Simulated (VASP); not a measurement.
# BP (F-43m) in VASP: a series of runs

Runs on BP. Level: r2SCAN. Tasks: single point.

All numbers are computed with VASP 6.6.1; they aren't measurements. Logs are shortened: lines on timing, memory, paths and dates and some standing lists are left out, and cuts for length are marked.

### 1 The crystal as given

It takes space group F-43m (No. 216, cubic). Conventional cell: a = 4.538 Å, b = 4.538 Å, c = 4.538 Å, α = 90.00°, β = 90.00°, γ = 90.00°. Around P (site symmetry -43m) lie 4 B at 1.97 Å. B (site symmetry -43m) has 4 P at 1.97 Å as nearest neighbours.

### 2 Single point, r2SCAN

INCAR

```
SYSTEM = BP
PREC = Accurate
ENCUT = 460
EDIFF = 1E-7
ISMEAR = 0
SIGMA = 0.01
LREAL = .FALSE.
LASPH = .TRUE.
NELM = 100
ALGO = Normal
ISIF = 2
LWAVE = .FALSE.
LCHARG = .FALSE.
METAGGA = R2SCAN
LMIXTAU = .TRUE.
ADDGRID = .FALSE.
```

KPOINTS

```
regular mesh
0
G
  5 5 5
  0 0 0
```

POSCAR

```
BP
1.0
    0.0000000000      2.2690000000      2.2690000000
    2.2690000000      0.0000000000      2.2690000000
    2.2690000000      2.2690000000      0.0000000000
P B
1 1
Direct
    0.7500000000      0.7500000000      0.7500000000
    0.0000000000      0.0000000000      0.0000000000
```

Potentials or basis: VASP PAW PBE potentials, release 64 (P, B).

Command:

```console
$ cat potpaw_PBE.64/P/POTCAR potpaw_PBE.64/B/POTCAR > POTCAR
$ mpirun -np 1 vasp_std > vasp.out
```

OUTCAR:

```text
SYSTEM = BP
   PREC = Accurate
   ENCUT = 460
   EDIFF = 1E-7
   ISMEAR = 0
   LREAL = .FALSE.
   LASPH = .TRUE.
   NELM = 100
   ISIF = 2
   METAGGA = R2SCAN

 Found     10 irreducible k-points:

 Following reciprocal coordinates:
            Coordinates               Weight
  0.000000  0.000000  0.000000      1.000000
  0.200000  0.000000  0.000000      8.000000
  0.400000  0.000000  0.000000      8.000000
  0.200000  0.200000  0.000000      6.000000
  0.400000  0.200000  0.000000     24.000000
 -0.400000  0.200000  0.000000     24.000000
   k-points           NKPTS =     10   k-points in BZ     NKDIM =     10   number of bands    NBANDS=      8
   number of dos      NEDOS =    301   number of ions     NIONS =      2
   total plane-waves  NPLWV =  13824
   dimension x,y,z NGX =    24 NGY =   24 NGZ =   24
   dimension x,y,z NGXF=    48 NGYF=   48 NGZF=   48
   ions per type =               1   1
   NGX,Y,Z   is equivalent  to a cutoff of  12.43, 12.43, 12.43 a.u.
   NGXF,Y,Z  is equivalent  to a cutoff of  24.87, 24.87, 24.87 a.u.
 SYSTEM =  BP
   PREC   = accura    normal or accurate (medium, high low for compatibility)
   ISTART =      0    job   : 0-new  1-cont  2-samecut
   ICHARG =      2    charge: 1-file 2-atom 10-const
   ISPIN  =      1    spin polarized calculation?
   LNONCOLLINEAR =      F non collinear calculations
   LSORBIT =      F    spin-orbit coupling
   LASPH  =      T    aspherical Exc in radial PAW
   ENCUT  =  460.0 eV  33.81 Ry    5.81 a.u.   5.61  5.61  5.61*2*pi/ulx,y,z
   NELM   =    100;   NELMIN=  2; NELMDL= -5     # of ELM steps
   EDIFF  = 0.1E-06   stopping-criterion for ELM
   LREAL  =      F    real-space projection
   EDIFFG = 0.1E-05   stopping-criterion for IOM
   NSW    =      0    number of steps for IOM
   IBRION =     -1    ionic relax: 0-MD 1-quasi-New 2-CG
   NFREE  =      0    steps in history (QN), initial steepest desc. (CG)
   ISIF   =      2    stress and relaxation
   ISYM   =      2    0-nonsym 1-usesym 2-fastsym
   POTIM  = 0.5000    time-step for ionic-motion
   TEBEG  =    0.0;   TEEND  =   0.0 temperature during run
   PSTRESS=    0.0 pullay stress
   NELECT =       8.0000    total number of electrons
   NUPDOWN=      -1.0000    fix difference up-down
   EMIN   =  10.00;   EMAX   =-10.00  energy-range for DOS
   EFERMI =   0.00;   METHOD = LEGACY
   ISMEAR =     0;   SIGMA  =   0.01  broadening in eV -4-tet -1-fermi 0-gaus
   EFERMI_NEDOS =   21; number of points for ismear=-14 and -15
   IALGO  =     38    algorithm
   IMIX   =      4    mixing-type and parameters
     AMIX     =   0.40;   BMIX     =  1.00
     AMIX_MAG =   1.60;   BMIX_MAG =  1.00
  volume/ion in A,a.u.               =      11.68        78.83
  Fermi-wavevector in a.u.,A,eV,Ry     =   1.145320  2.164342 17.847562  1.311759
  Thomas-Fermi vector in A             =   2.282009
   LORBIT       =      0    0 simple, 1 ext, 2 COOP (PROOUT), +10 PAW based schemes
   METAGGA = R2SCAN    functional components
   LHFCALC =     F    Hartree Fock is set to
   AEXX    =    0.0000 exact exchange contribution
   IVDW    =     0    specifies the selected vdW correction
   LEPSILON=     F    determine dielectric tensor
   LRPA    =     F    only Hartree local field effects (RPA)
 non-spin polarized calculation
 Gauss-broadening in eV      SIGMA  =   0.01
  energy-cutoff  :      460.00
  volume of cell :       23.36
 maximum number of plane-waves:       531
 NGX is ok and might be reduce to    24
   NGX = 11   NGY = 11   NGZ = 11

 number of electron       8.0000000 magnetization

 Free energy of the ion-electron system (eV)
  ---------------------------------------------------
  ext. energy  EPLUGINS =         0.00000000
  ---------------------------------------------------
  free energy    TOTEN  =       -17.25775391 eV

  energy without entropy =      -17.25775391  energy(sigma->0) =      -17.25775391

 E-fermi :   7.4490     XC(G=0): -11.4940

 val. band max:        7.4032904271   @ k =   0.0000   0.0000   0.0000
 cond. band min:       8.8427488933   @ k =   0.4000   0.4000   0.0000
 fundamental gap:      1.4394584661
 Fermi energy:         7.4490233001

 k-point     1 :       0.0000    0.0000    0.0000
  band No.  band energies     occupation
      1      -8.8590      2.00000
      2       7.4033      2.00000
      3       7.4033      2.00000
      4       7.4033      2.00000
      5      11.0387      0.00000
      6      11.0387      0.00000
      7      11.0387      0.00000
      8      15.4154      0.00000

 k-point     2 :       0.2000    0.0000    0.0000
  band No.  band energies     occupation
      1      -8.1088      2.00000
      2       3.5673      2.00000
      3       6.4982      2.00000
      4       6.4982      2.00000
      5      11.7795      0.00000
      6      12.2401      0.00000
      7      12.2401      0.00000
      8      17.2047      0.00000

 k-point     3 :       0.4000    0.0000    0.0000
  band No.  band energies     occupation
      1      -6.0864      2.00000
      2      -1.0389      2.00000
      3       5.6488      2.00000
      4       5.6488      2.00000
      5      11.5843      0.00000
      6      12.5082      0.00000
      7      12.5082      0.00000
      8      18.3623      0.00000

 k-point     4 :       0.2000    0.2000    0.0000
  band No.  band energies     occupation
      1      -7.8555      2.00000
      2       4.6409      2.00000
      3       5.1248      2.00000
      4       5.1248      2.00000
      5       9.8048      0.00000
      6      13.9698      0.00000
      7      14.4498      0.00000
      8      14.4498      0.00000

 k-point     5 :       0.4000    0.2000    0.0000
  band No.  band energies     occupation
      1      -6.2007      2.00000
      2       0.6419      2.00000
      3       3.8056      2.00000
      4       4.3491      2.00000
      5      10.4527      0.00000
      6      13.8884      0.00000
      7      15.2096      0.00000
      8      15.3833      0.00000

 k-point     6 :      -0.4000    0.2000    0.0000
  band No.  band energies     occupation
      1      -4.8702      2.00000
      2      -1.4408      2.00000
      3       2.6276      2.00000
      4       4.7691      2.00000
      5      11.0346      0.00000
      6      14.4848      0.00000
      7      14.8925      0.00000
      8      18.3259      0.00000

 [... further k-points ...]

------------------------ aborting loop because EDIFF is reached ----------------------------------------

  FORCE on cell =-STRESS in cart. coord.  units (eV):
  Direction    XX          YY          ZZ          XY          YZ          ZX
  --------------------------------------------------------------------------------------
  -------------------------------------------------------------------------------------
  Total       -0.0392408     -0.0392408     -0.0392408      0.0000000      0.0000000     -0.0000000
  in kB       -2.6910087     -2.6910087     -2.6910087      0.0000000      0.0000000     -0.0000000
  external PRESSURE =      -2.6910087 kB  Pullay stress =       0.0000000 kB

 VOLUME and BASIS-vectors are now :
 -----------------------------------------------------------------------------
  energy-cutoff  :      460.00
  volume of cell :       23.36
      direct lattice vectors                 reciprocal lattice vectors
     0.000000000  2.269000000  2.269000000    -0.220361393  0.220361393  0.220361393
     2.269000000  0.000000000  2.269000000     0.220361393 -0.220361393  0.220361393
     2.269000000  2.269000000  0.000000000     0.220361393  0.220361393 -0.220361393

 POSITION                                       TOTAL-FORCE (eV/Angst)
 -----------------------------------------------------------------------------------
      3.40350      3.40350      3.40350         0.000000      0.000000      0.000000
      0.00000      0.00000      0.00000        -0.000000     -0.000000     -0.000000
 -----------------------------------------------------------------------------------
    total drift:                               -0.000000     -0.000000     -0.000000

  FREE ENERGIE OF THE ION-ELECTRON SYSTEM (eV)
  ---------------------------------------------------
  free  energy   TOTEN  =       -17.2577539060 eV

  energy  without entropy=      -17.2577539060  energy(sigma->0) =      -17.25775391
```

Run time: 10 s. Hardware: 1 thread of Intel Xeon 6975P-C (Granite Rapids), shared host; peak memory 0.13 GiB.

These settings aren't checked as converged: the numbers below hold their error.

Results:

- Free energy: -17.2578 eV
- Pressure: -0.3 GPa
- Band gap on the k mesh: 1.44 eV, indirect (least direct gap 3.64 eV)

Caveat: the k mesh is coarse (spacing up to 0.48 Å⁻¹), so the values aren't converged; the PAW data sets were made with another functional, which shifts forces and pressure a little; an odd mesh through Γ misses points on the zone boundary, where band edges often lie.

### 3 Single point, r2SCAN

INCAR is that of step 2.

KPOINTS is that of step 2.

POSCAR

```
BP
1.0
    0.0000000000      2.2690000000      2.2690000000
    2.2690000000      0.0000000000      2.2690000000
    2.2690000000      2.2690000000      0.0000000000
P B
1 1
Direct
    0.7505190000      0.7644060000      0.7695830000
   -0.0083380000     -0.0190460000     -0.0237920000
```

Potentials or basis: VASP PAW PBE potentials, release 64 (P, B).

Command:

```console
$ cat potpaw_PBE.64/P/POTCAR potpaw_PBE.64/B/POTCAR > POTCAR
$ mpirun -np 1 vasp_std > vasp.out
```

OUTCAR:

```text
SYSTEM = BP
   PREC = Accurate
   ENCUT = 460
   EDIFF = 1E-7
   ISMEAR = 0
   LREAL = .FALSE.
   LASPH = .TRUE.
   NELM = 100
   ISIF = 2
   METAGGA = R2SCAN

 Found     63 irreducible k-points:

 Following reciprocal coordinates:
            Coordinates               Weight
  0.000000  0.000000  0.000000      1.000000
  0.200000  0.000000  0.000000      2.000000
  0.000000  0.200000  0.000000      2.000000
  0.000000  0.000000  0.200000      2.000000
  0.200000  0.200000  0.200000      2.000000
  0.400000  0.000000  0.000000      2.000000
   k-points           NKPTS =     63   k-points in BZ     NKDIM =     63   number of bands    NBANDS=      8
   number of dos      NEDOS =    301   number of ions     NIONS =      2
   total plane-waves  NPLWV =  13824
   dimension x,y,z NGX =    24 NGY =   24 NGZ =   24
   dimension x,y,z NGXF=    48 NGYF=   48 NGZF=   48
   ions per type =               1   1
   NGX,Y,Z   is equivalent  to a cutoff of  12.43, 12.43, 12.43 a.u.
   NGXF,Y,Z  is equivalent  to a cutoff of  24.87, 24.87, 24.87 a.u.
 SYSTEM =  BP
   PREC   = accura    normal or accurate (medium, high low for compatibility)
   ISTART =      0    job   : 0-new  1-cont  2-samecut
   ICHARG =      2    charge: 1-file 2-atom 10-const
   ISPIN  =      1    spin polarized calculation?
   LNONCOLLINEAR =      F non collinear calculations
   LSORBIT =      F    spin-orbit coupling
   LASPH  =      T    aspherical Exc in radial PAW
   ENCUT  =  460.0 eV  33.81 Ry    5.81 a.u.   5.61  5.61  5.61*2*pi/ulx,y,z
   NELM   =    100;   NELMIN=  2; NELMDL= -5     # of ELM steps
   EDIFF  = 0.1E-06   stopping-criterion for ELM
   LREAL  =      F    real-space projection
   EDIFFG = 0.1E-05   stopping-criterion for IOM
   NSW    =      0    number of steps for IOM
   IBRION =     -1    ionic relax: 0-MD 1-quasi-New 2-CG
   NFREE  =      0    steps in history (QN), initial steepest desc. (CG)
   ISIF   =      2    stress and relaxation
   ISYM   =      2    0-nonsym 1-usesym 2-fastsym
   POTIM  = 0.5000    time-step for ionic-motion
   TEBEG  =    0.0;   TEEND  =   0.0 temperature during run
   PSTRESS=    0.0 pullay stress
   NELECT =       8.0000    total number of electrons
   NUPDOWN=      -1.0000    fix difference up-down
   EMIN   =  10.00;   EMAX   =-10.00  energy-range for DOS
   EFERMI =   0.00;   METHOD = LEGACY
   ISMEAR =     0;   SIGMA  =   0.01  broadening in eV -4-tet -1-fermi 0-gaus
   EFERMI_NEDOS =   21; number of points for ismear=-14 and -15
   IALGO  =     38    algorithm
   IMIX   =      4    mixing-type and parameters
     AMIX     =   0.40;   BMIX     =  1.00
     AMIX_MAG =   1.60;   BMIX_MAG =  1.00
  volume/ion in A,a.u.               =      11.68        78.83
  Fermi-wavevector in a.u.,A,eV,Ry     =   1.145320  2.164342 17.847562  1.311759
  Thomas-Fermi vector in A             =   2.282009
   LORBIT       =      0    0 simple, 1 ext, 2 COOP (PROOUT), +10 PAW based schemes
   METAGGA = R2SCAN    functional components
   LHFCALC =     F    Hartree Fock is set to
   AEXX    =    0.0000 exact exchange contribution
   IVDW    =     0    specifies the selected vdW correction
   LEPSILON=     F    determine dielectric tensor
   LRPA    =     F    only Hartree local field effects (RPA)
 non-spin polarized calculation
 Gauss-broadening in eV      SIGMA  =   0.01
  energy-cutoff  :      460.00
  volume of cell :       23.36
 maximum number of plane-waves:       531
   NGX = 11   NGY = 11   NGZ = 11

 number of electron       8.0000000 magnetization

 Free energy of the ion-electron system (eV)
  ---------------------------------------------------
  ext. energy  EPLUGINS =         0.00000000
  ---------------------------------------------------
  free energy    TOTEN  =       -16.60907348 eV

  energy without entropy =      -16.60897923  energy(sigma->0) =      -16.60902636

 E-fermi :   8.4384     XC(G=0): -11.5016

 val. band max:        8.1974676639   @ k =   0.0000   0.0000   0.0000
 cond. band min:       8.4384733080   @ k =   0.0000   0.4000   0.4000
 fundamental gap:      0.2410056441
 Fermi energy:         8.4383709749

 k-point     1 :       0.0000    0.0000    0.0000
  band No.  band energies     occupation
      1      -8.9399      2.00000
      2       5.3696      2.00000
      3       8.1975      2.00000
      4       8.8551      0.00000
      5       9.9395      0.00000
      6      10.2690      0.00000
      7      12.5221      0.00000
      8      15.1834      0.00000
[... 45 lines left out ...]
 k-point     6 :       0.4000    0.0000    0.0000
  band No.  band energies     occupation
      1      -6.2413      2.00000
      2      -1.0184      2.00000
      3       4.5954      2.00000
      4       6.8260      2.00000
      5      10.7885      0.00000
      6      11.1956      0.00000
      7      14.0245      0.00000
      8      18.0902      0.00000

 [... further k-points ...]

------------------------ aborting loop because EDIFF is reached ----------------------------------------

  FORCE on cell =-STRESS in cart. coord.  units (eV):
  Direction    XX          YY          ZZ          XY          YZ          ZX
  --------------------------------------------------------------------------------------
  -------------------------------------------------------------------------------------
  Total        0.5916411      0.9884628      1.0544509      1.3879876      1.8213726      1.4391257
  in kB       40.5728450     67.7855994     72.3108514     95.1837210    124.9038689     98.6906100
  external PRESSURE =      60.2230986 kB  Pullay stress =       0.0000000 kB

 VOLUME and BASIS-vectors are now :
 -----------------------------------------------------------------------------
  energy-cutoff  :      460.00
  volume of cell :       23.36
      direct lattice vectors                 reciprocal lattice vectors
     0.000000000  2.269000000  2.269000000    -0.220361393  0.220361393  0.220361393
     2.269000000  0.000000000  2.269000000     0.220361393 -0.220361393  0.220361393
     2.269000000  2.269000000  0.000000000     0.220361393  0.220361393 -0.220361393

 POSITION                                       TOTAL-FORCE (eV/Angst)
 -----------------------------------------------------------------------------------
      3.48062      3.44911      3.43736        -3.989766     -3.388092     -3.230769
      4.44080      4.46510      4.47587         3.989766      3.388092      3.230769
 -----------------------------------------------------------------------------------
    total drift:                                0.000164      0.000145      0.000126

  FREE ENERGIE OF THE ION-ELECTRON SYSTEM (eV)
  ---------------------------------------------------
  free  energy   TOTEN  =       -16.6090734845 eV

  energy  without entropy=      -16.6089792270  energy(sigma->0) =      -16.60902636
```

stdout:

```text
POSCAR found type information on POSCAR P B
 POSCAR found :  2 types and       2 ions
 scaLAPACK will be used
 -----------------------------------------------------------------------------
|                                                                             |
|                                                                             |
|     You enforced a specific xc type in the INCAR file but a different       |
|     I HOPE YOU KNOW WHAT YOU ARE DOING!                                     |
|                                                                             |
 -----------------------------------------------------------------------------

 LDA part: xc-table for (None), standard interpolation
 POSCAR, INCAR and KPOINTS ok, starting setup
 FFT: planning ... GRIDC
 FFT: planning ... GRID_SOFT
 FFT: planning ... GRID
 WAVECAR not read
 entering main loop
```

It took 21 s on 1 thread of Intel Xeon 6975P-C (Granite Rapids), shared host; peak memory 0.14 GiB.

These settings aren't checked as converged: the numbers below hold their error.

Results:

```yaml
Free_energy: -16.6091 eV
Pressure: 6.0 GPa
Largest_force: 6.151 eV/Å
Band_gap_on_the_k_mesh: none (metal or under the smearing width)
```

Caveat: the k mesh is coarse (spacing up to 0.48 Å⁻¹), so the values aren't converged; the PAW data sets were made with another functional, which shifts forces and pressure a little.

### 4 Single point, r2SCAN

Changes to INCAR since step 3:

```diff
@@ -1,3 +1,3 @@
 SYSTEM = BP
-PREC = Accurate
+PREC = Low
 ENCUT = 460
@@ -5,3 +5,3 @@
 ISMEAR = 0
-SIGMA = 0.01
+SIGMA = 0.05
 LREAL = .FALSE.
```

KPOINTS is that of step 3.

POSCAR

```
BP
1.0
    0.0000000000      2.2690000000      2.2690000000
    2.2690000000      0.0000000000      2.2690000000
    2.2690000000      2.2690000000      0.0000000000
P B
1 1
Direct
    0.7500000000      0.7500000000      0.7500000000
    0.0000000000      0.0000000000      0.0000000000
```

Command:

```console
$ cat potpaw_PBE.64/P/POTCAR potpaw_PBE.64/B/POTCAR > POTCAR
$ mpirun -np 1 vasp_std > vasp.out
```

It took 8.1 s on 1 thread of Intel Xeon 6975P-C (Granite Rapids), shared host; peak memory 0.1 GiB.

These settings aren't checked as converged: the numbers below hold their error.

What came out:

```
Free energy            : -17.2568 eV
Pressure               : -0.3 GPa
Band gap on the k mesh : 1.44 eV, indirect (least direct gap 3.63 eV)
```

Caveat: the k mesh is coarse (spacing up to 0.48 Å⁻¹), so the values aren't converged; the PAW data sets were made with another functional, which shifts forces and pressure a little; an odd mesh through Γ misses points on the zone boundary, where band edges often lie.

### 5 The reference run

An earlier run on the cell as given: functional PBEsol; potentials or basis VASP PAW PBE potentials, release 64 (P, B); cutoff 520 eV; k mesh 10 × 10 × 10; occupations fermi-dirac, width 0.05 eV; no spin polarisation.

* Pressure: -1.9 GPa
* Band gap on the k mesh: 1.13 eV, indirect (least direct gap 3.36 eV)
